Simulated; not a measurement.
# CuF2 (P4/mmm): notebook, part 2 of 2

Earlier steps stand in the parts before.

### Step 3. Single point, r2SCAN, 15.87 Å³/atom (volume scaled by 0.94)

Input file input.yaml:

```yaml
crystal:
  lattice:
    - [3.6705199248, 0.0, 0.0]
    - [0.0, 3.6705199248, 0.0]
    - [0.0, 0.0, 3.5336658679]
  atoms:
    - { symbol: Cu, position: [0.0, 0.0, 0.0] }
    - { symbol: F, position: [0.0, 0.5, 0.0] }
    - { symbol: F, position: [0.5, 0.0, 0.0] }
hamiltonian:
  xc: r2scan
  pseudopotentials: { kind: paw }
kpoints:
  mp_grid: { grid: [7, 7, 7] }
scf:
  occupations: { method: fermi_dirac, width: 0.05 }
output:
  forces: true
  stress: true
  eigenvalues: true
  write_density: true
  write_potential: true
  elf: true
  volumetric_format: npy
```

Potentials or basis: built-in PAW.

Command:

```bash
$ dft run input.yaml --threads 2 --pin off --max-ram 5632MiB --backend cpu --events-out ev --progress --plain --runs-dir out
```

The log of the run:

```text
Warning: RAYON_NUM_THREADS=2 ignored (pool sized by the plan → 2); use --threads N
Engine: dft, x86_64-unknown-linux-gnu
Pseudopotentials: kind: paw
Pseudopotential: Cu, paw, valence charge 19, recommended cutoff 500 eV (meta_gga), Cu.paw
Pseudopotential: F, paw, valence charge 7, recommended cutoff 500 eV (meta_gga), F.paw
Functional definition: r2SCAN
  parameter k0 = 0.174
  parameter k1 = 0.065
  parameter a1 = 4.9479
  exchange = r2scan_x(k0 = k0, k1 = k1, a1 = a1)
  correlation = r2scan_c
[... 44 lines left out ...]
  E_aug_tail   = 0.002152  (compensation charges beyond the density's cutoff)
  E_vtau       = 25.448399  (kinetic-family band-sum trace: ∫τ·v_τ [+ j·A + Jᵃ·Aᵃ] dr)
  E_ewald      = -2847.183460
  E_core_change = -0.363891  (= ΣΔE_core)
  E_smearing   = -0.006557  (= −TS)
  E_closure    = 0.000000  (closes the sum)
  Σ components = -8249.674661   (vs F -8249.674661, Δ=0.00e0)
--- Forces (eV/Å), atoms counted from 1 ---
  atom   1  Cu     0.00000000     0.00000000     0.00000000
  atom   2  F      0.00000000    -0.00000000     0.00000000
  atom   3  F      0.00000000     0.00000000     0.00000000
  max |Σ_I F_I| component: 1.54e-29 eV/Å
--- Stress (GPa, compression-positive) ---
        2.521079       0.000000       0.000000
        0.000000       2.521079       0.000000
        0.000000       0.000000      -0.679465
  P = ⅓ Tr σ = 1.4542 GPa (14.542 kbar)
--- Band table (eV; the first three rows and the last of 40) ---
  k-point 0: bands = ["-113.7065", "-69.7407", "-69.7407", "-69.1107", "-22.1883", "-21.4206", "-3.4773", "-3.4773", "-1.8156", "-0.9040", "-0.7784", "-0.7784", "-0.2062", "0.2489", "0.3091", "0.3091", "0.8604", "5.7559", "13.4569", "16.3630", "17.0995"]
  k-point 1: bands = ["-113.7065", "-69.7407", "-69.7407", "-69.1108", "-22.1822", "-21.4174", "-3.4656", "-3.4656", "-1.9810", "-0.9518", "-0.7739", "-0.7739", "-0.2049", "0.2935", "0.2935", "0.3636", "0.8607", "6.0487", "13.5121", "14.7188", "17.1247"]
  k-point 2: bands = ["-113.7065", "-69.7406", "-69.7406", "-69.1110", "-22.1684", "-21.4100", "-3.4391", "-3.4391", "-2.3008", "-1.0575", "-0.7640", "-0.7640", "-0.2018", "0.2581", "0.2581", "0.5774", "0.8611", "6.8726", "12.0243", "14.6933", "17.1831"]
  k-point 39: bands = ["-113.7064", "-69.7414", "-69.7414", "-69.1111", "-21.6190", "-21.5800", "-5.3775", "-4.4923", "-3.4892", "-2.4340", "-2.3850", "-0.0791", "1.0761", "1.1791", "1.2781", "1.3053", "4.0410", "8.4211", "12.9886", "14.3165", "15.0685"]
```

rho_z.tsv:

```text
# z_ang	rho[e/angstrom^3]
# format = dft-planar-average/11
# lattice	3.670519925	0.000000000	0.000000000
# lattice	0.000000000	3.670519925	0.000000000
# lattice	0.000000000	0.000000000	3.533665868
# sites	3
# site	29	0.000000000	0.000000000	0.000000000
# site	9	0.000000000	1.835259962	0.000000000
# site	9	1.835259962	0.000000000	0.000000000
0.000000	3.215752e0
0.130877	2.867909e0
0.261753	2.063988e0
0.392630	1.252355e0
0.523506	6.888624e-1
0.654383	3.714597e-1
[... 19 lines left out ...]
3.271913	2.063988e0
3.402789	2.867909e0
```

v_z.tsv:

```text
# z_ang	v_es[eV]	v_tot[eV]
# format = dft-planar-average/11
# xc	r2scan
# density_cutoff_ev	2000
# datasets	Cu=:simpson_from_first_knot:soft:shift=0	F=:simpson_from_first_knot:soft:shift=0
# lattice	3.670519925	0.000000000	0.000000000
# lattice	0.000000000	3.670519925	0.000000000
# lattice	0.000000000	0.000000000	3.533665868
# sites	3
# site	29	0.000000000	0.000000000	0.000000000
# site	9	0.000000000	1.835259962	0.000000000
# site	9	1.835259962	0.000000000	0.000000000
0.000000	-9.719894e0	-2.504458e1
0.130877	-9.040476e0	-2.412826e1
0.261753	-7.017928e0	-2.138400e1
0.392630	-3.863204e0	-1.691809e1
0.523506	-7.205397e-2	-1.161426e1
0.654383	3.593585e0	-6.322373e0
[... 19 lines left out ...]
3.271913	-7.017928e0	-2.138400e1
3.402789	-9.040476e0	-2.412826e1
```

Wall time 3.9 s (2 threads of AMD EPYC 7R43 (Zen 3), shared host); peak memory 0.47 GiB.

Results:

| Item | Value |
| --- | --- |
| Free energy | -8249.6747 eV |
| Pressure | 1.5 GPa |
| Band gap on the k mesh | none (metal or under the smearing width) |

Caveat: an odd number of electrons without spin polarisation forces a metal; a magnetic or distorted state may lie lower; the run has no spin polarisation; semilocal functionals often make such compounds metallic where correlation or magnetic order opens a gap, which also shifts bond lengths; the PAW data sets come from PBE, with cores solved anew for the run's functional, which leaves a small shift of forces and pressure.

### Step 4. Single point, r2SCAN, 16.21 Å³/atom (volume scaled by 0.96)

input.yaml: that of step 3 with these lines changed.

```diff
@@ -2,5 +2,5 @@
   lattice:
-    - [3.6705199248, 0.0, 0.0]
-    - [0.0, 3.6705199248, 0.0]
-    - [0.0, 0.0, 3.5336658679]
+    - [3.6963695083, 0.0, 0.0]
+    - [0.0, 3.6963695083, 0.0]
+    - [0.0, 0.0, 3.5585516587]
   atoms:
@@ -20,5 +20 @@
   eigenvalues: true
-  write_density: true
-  write_potential: true
-  elf: true
-  volumetric_format: npy
```

Command:

```bash
$ dft run input.yaml --threads 2 --pin off --max-ram 5632MiB --backend cpu --events-out ev --progress --plain --runs-dir out
```

Wall time 3.2 s (2 threads of AMD EPYC 7R43 (Zen 3), shared host); peak memory 0.48 GiB.

It converged, with:

```yaml
Free_energy: -8249.6782 eV
Pressure: -0.3 GPa
Band_gap_on_the_k_mesh: none (metal or under the smearing width)
```

Caveat: an odd number of electrons without spin polarisation forces a metal; a magnetic or distorted state may lie lower; the run has no spin polarisation; semilocal functionals often make such compounds metallic where correlation or magnetic order opens a gap, which also shifts bond lengths; the PAW data sets come from PBE, with cores solved anew for the run's functional, which leaves a small shift of forces and pressure.

### Step 5. Single point, r2SCAN, 16.54 Å³/atom (volume scaled by 0.98)

input.yaml: that of step 4 with these lines changed.

```diff
@@ -2,5 +2,5 @@
   lattice:
-    - [3.6963695083, 0.0, 0.0]
-    - [0.0, 3.6963695083, 0.0]
-    - [0.0, 0.0, 3.5585516587]
+    - [3.7218625174, 0.0, 0.0]
+    - [0.0, 3.7218625174, 0.0]
+    - [0.0, 0.0, 3.5830941698]
   atoms:
```

Command:

```bash
$ dft run input.yaml --threads 2 --pin off --max-ram 5632MiB --backend cpu --events-out ev --progress --plain --runs-dir out
```

Wall time 3.4 s (2 threads of AMD EPYC 7R43 (Zen 3), shared host); peak memory 0.47 GiB.

The run converged. Its results:

- Free energy: -8249.6712 eV
- Pressure: -1.9 GPa
- Band gap on the k mesh: none (metal or under the smearing width)

Caveat: an odd number of electrons without spin polarisation forces a metal; a magnetic or distorted state may lie lower; the run has no spin polarisation; semilocal functionals often make such compounds metallic where correlation or magnetic order opens a gap, which also shifts bond lengths; the PAW data sets come from PBE, with cores solved anew for the run's functional, which leaves a small shift of forces and pressure.

### Step 6. Single point, r2SCAN, 16.88 Å³/atom

input.yaml: that of step 5 with these lines changed.

```diff
@@ -2,5 +2,5 @@
   lattice:
-    - [3.7218625174, 0.0, 0.0]
-    - [0.0, 3.7218625174, 0.0]
-    - [0.0, 0.0, 3.5830941698]
+    - [3.747011, 0.0, 0.0]
+    - [0.0, 3.747011, 0.0]
+    - [0.0, 0.0, 3.607305]
   atoms:
```

Potentials or basis: built-in PAW.

Command:

```bash
$ dft run input.yaml --threads 2 --pin off --max-ram 5632MiB --backend cpu --events-out ev --progress --plain --runs-dir out
```

It took 3.2 s on 2 threads of AMD EPYC 7R43 (Zen 3), shared host; peak memory 0.5 GiB.

It converged, with:

| Property | Result |
| --- | --- |
| Free energy | -8249.6549 eV |
| Pressure | -3.3 GPa |
| Band gap on the k mesh | none (metal or under the smearing width) |

Caveat: an odd number of electrons without spin polarisation forces a metal; a magnetic or distorted state may lie lower; the run has no spin polarisation; semilocal functionals often make such compounds metallic where correlation or magnetic order opens a gap, which also shifts bond lengths; the PAW data sets come from PBE, with cores solved anew for the run's functional, which leaves a small shift of forces and pressure.

### Step 7. Single point, r2SCAN, 17.22 Å³/atom (volume scaled by 1.02)

input.yaml: that of step 6 with these lines changed.

```diff
@@ -2,5 +2,5 @@
   lattice:
-    - [3.747011, 0.0, 0.0]
-    - [0.0, 3.747011, 0.0]
-    - [0.0, 0.0, 3.607305]
+    - [3.7718263656, 0.0, 0.0]
+    - [0.0, 3.7718263656, 0.0]
+    - [0.0, 0.0, 3.6311951333]
   atoms:
@@ -20 +20,5 @@
   eigenvalues: true
+  write_density: true
+  write_potential: true
+  elf: true
+  volumetric_format: npy
```

Command:

```bash
$ dft run input.yaml --threads 2 --pin off --max-ram 5632MiB --backend cpu --events-out ev --progress --plain --runs-dir out
```

Wall time 3.7 s (2 threads of AMD EPYC 7R43 (Zen 3), shared host); peak memory 0.5 GiB.

It converged, with:

```yaml
Free_energy: -8249.6303 eV
Pressure: -4.5 GPa
Band_gap_on_the_k_mesh: none (metal or under the smearing width)
```

Caveat: an odd number of electrons without spin polarisation forces a metal; a magnetic or distorted state may lie lower; the run has no spin polarisation; semilocal functionals often make such compounds metallic where correlation or magnetic order opens a gap, which also shifts bond lengths; the PAW data sets come from PBE, with cores solved anew for the run's functional, which leaves a small shift of forces and pressure.

### Step 8. Single point, r2SCAN, 17.56 Å³/atom (volume scaled by 1.04)

input.yaml: that of step 7 with these lines changed.

```diff
@@ -2,5 +2,5 @@
   lattice:
-    - [3.7718263656, 0.0, 0.0]
-    - [0.0, 3.7718263656, 0.0]
-    - [0.0, 0.0, 3.6311951333]
+    - [3.7963194309, 0.0, 0.0]
+    - [0.0, 3.7963194309, 0.0]
+    - [0.0, 0.0, 3.6547749832]
   atoms:
@@ -20,5 +20 @@
   eigenvalues: true
-  write_density: true
-  write_potential: true
-  elf: true
-  volumetric_format: npy
```

Command:

```bash
$ dft run input.yaml --threads 2 --pin off --max-ram 5632MiB --backend cpu --events-out ev --progress --plain --runs-dir out
```

It took 3.1 s on 2 threads of AMD EPYC 7R43 (Zen 3), shared host; peak memory 0.52 GiB.

It converged, with:

```yaml
Free_energy: -8249.5984 eV
Pressure: -5.6 GPa
Band_gap_on_the_k_mesh: none (metal or under the smearing width)
```

Caveat: an odd number of electrons without spin polarisation forces a metal; a magnetic or distorted state may lie lower; the run has no spin polarisation; semilocal functionals often make such compounds metallic where correlation or magnetic order opens a gap, which also shifts bond lengths; the PAW data sets come from PBE, with cores solved anew for the run's functional, which leaves a small shift of forces and pressure.

### Step 9. Single point, r2SCAN, 17.90 Å³/atom (volume scaled by 1.06)

input.yaml: that of step 8 with these lines changed.

```diff
@@ -2,5 +2,5 @@
   lattice:
-    - [3.7963194309, 0.0, 0.0]
-    - [0.0, 3.7963194309, 0.0]
-    - [0.0, 0.0, 3.6547749832]
+    - [3.8205004614, 0.0, 0.0]
+    - [0.0, 3.8205004614, 0.0]
+    - [0.0, 0.0, 3.6780544324]
   atoms:
```

Potentials or basis: built-in PAW.

Command:

```bash
$ dft run input.yaml --threads 2 --pin off --max-ram 5632MiB --backend cpu --events-out ev --progress --plain --runs-dir out
```

Wall time 3.3 s (2 threads of AMD EPYC 7R43 (Zen 3), shared host); peak memory 0.51 GiB.

Results (log left out):

- Free energy: -8249.5600 eV
- Pressure: -6.6 GPa
- Band gap on the k mesh: none (metal or under the smearing width)

Caveat: an odd number of electrons without spin polarisation forces a metal; a magnetic or distorted state may lie lower; the run has no spin polarisation; semilocal functionals often make such compounds metallic where correlation or magnetic order opens a gap, which also shifts bond lengths; the PAW data sets come from PBE, with cores solved anew for the run's functional, which leaves a small shift of forces and pressure.

### Step 10. Equation of state, r2SCAN

No new run: the results of the series are fitted here.

Results:

- Equilibrium volume: 16.15 Å³/atom
- Bulk modulus at fixed shape and positions: 81 GPa
- Pressure derivative of the bulk modulus: 4.7

Energy against volume, from the lowest point:
| volume (Å³/atom) | energy (meV/atom) |
| --- | --- |
| 15.869 | 1.18 |
| 16.207 | 0.00 |
| 16.545 | 2.33 |
| 16.882 | 7.76 |
| 17.220 | 15.95 |
| 17.558 | 26.59 |
| 17.895 | 39.40 |

Caveat: the cell was scaled at fixed shape and fractional positions, which overstates the stiffness of a crystal with free parameters, most of all of layers and chains; the PAW data sets were made with another functional, which shifts forces and pressure a little; the run has no spin polarisation.
